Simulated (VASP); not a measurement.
A run of VASP 6.6.1:

File POSCAR:

```
GaP
1.0
    3.8417188846      0.0000000000      0.0000000000
   -1.9208594423      3.3270261483      0.0000000000
    0.0000000000      0.0000000000      6.3329327300
Ga P
2 2
Direct
    0.3333333333      0.6666666667      0.0000544900
    0.6666666667      0.3333333333      0.5000544900
    0.3333333333      0.6666666667      0.3739455100
    0.6666666667      0.3333333333      0.8739455100
```

Contents of INCAR.step1:

```
PREC = Accurate
ENCUT = 520
EDIFF = 1E-6
ISMEAR = -1
SIGMA = 0.05
LREAL = F
LASPH = T
NELM = 60
ALGO = Normal
ISIF = 2
LWAVE = F
LCHARG = T
MAGMOM = 0 0 0 0 0 0 0 0 0 0 0 0
LORBIT = 11
LSORBIT = T
GGA_COMPAT = F
GGA = PS
```

File KPOINTS.step1:

```
regular mesh
0
Gamma
  6 6 3
```

INCAR.step2

```
PREC = Accurate
ENCUT = 520
EDIFF = 1E-6
ISMEAR = 0
SIGMA = 0.05
LREAL = F
LASPH = T
NELM = 60
ALGO = Normal
ISIF = 2
LWAVE = F
LCHARG = F
MAGMOM = 0 0 0 0 0 0 0 0 0 0 0 0
LORBIT = 11
LSORBIT = T
GGA_COMPAT = F
GGA = PS
ICHARG = 11
```

File KPOINTS.step2:

```
path GMKGALHA,LM,KH
10
line-mode
reciprocal
 0.0000000000  0.0000000000  0.0000000000  G
 0.5000000000  0.0000000000  0.0000000000  M

 0.5000000000  0.0000000000  0.0000000000  M
 0.3333333333  0.3333333333  0.0000000000  K

 0.3333333333  0.3333333333  0.0000000000  K
 0.0000000000  0.0000000000  0.0000000000  G

 0.0000000000  0.0000000000  0.0000000000  G
 0.0000000000  0.0000000000  0.5000000000  A

 0.0000000000  0.0000000000  0.5000000000  A
 0.5000000000  0.0000000000  0.5000000000  L

 0.5000000000  0.0000000000  0.5000000000  L
 0.3333333333  0.3333333333  0.5000000000  H

 0.3333333333  0.3333333333  0.5000000000  H
 0.0000000000  0.0000000000  0.5000000000  A

 0.5000000000  0.0000000000  0.5000000000  L
 0.5000000000  0.0000000000  0.0000000000  M

 0.3333333333  0.3333333333  0.0000000000  K
 0.3333333333  0.3333333333  0.5000000000  H
```

Potentials or basis: VASP PAW PBE potentials, release 64 (Ga_d, P).

The run is started by

```sh
$ cat potpaw_PBE.64/Ga_d/POTCAR potpaw_PBE.64/P/POTCAR > POTCAR
$ cp INCAR.step1 INCAR
$ cp KPOINTS.step1 KPOINTS
$ mpirun -np 1 vasp_ncl > vasp.out
$ cp INCAR.step2 INCAR
$ cp KPOINTS.step2 KPOINTS
$ mpirun -np 1 vasp_ncl > vasp.out
```

Hardware: 1 thread of Intel(R) Xeon(R) Platinum 8559C (Emerald Rapids), with other jobs on the host.

Task: Estimate the wall time of this run.

Result: Run time: 7.4 min on 1 thread of Intel(R) Xeon(R) Platinum 8559C (Emerald Rapids), on a shared host, peak memory 0.62 GiB. Counts: scf iterations 9, k points 90.
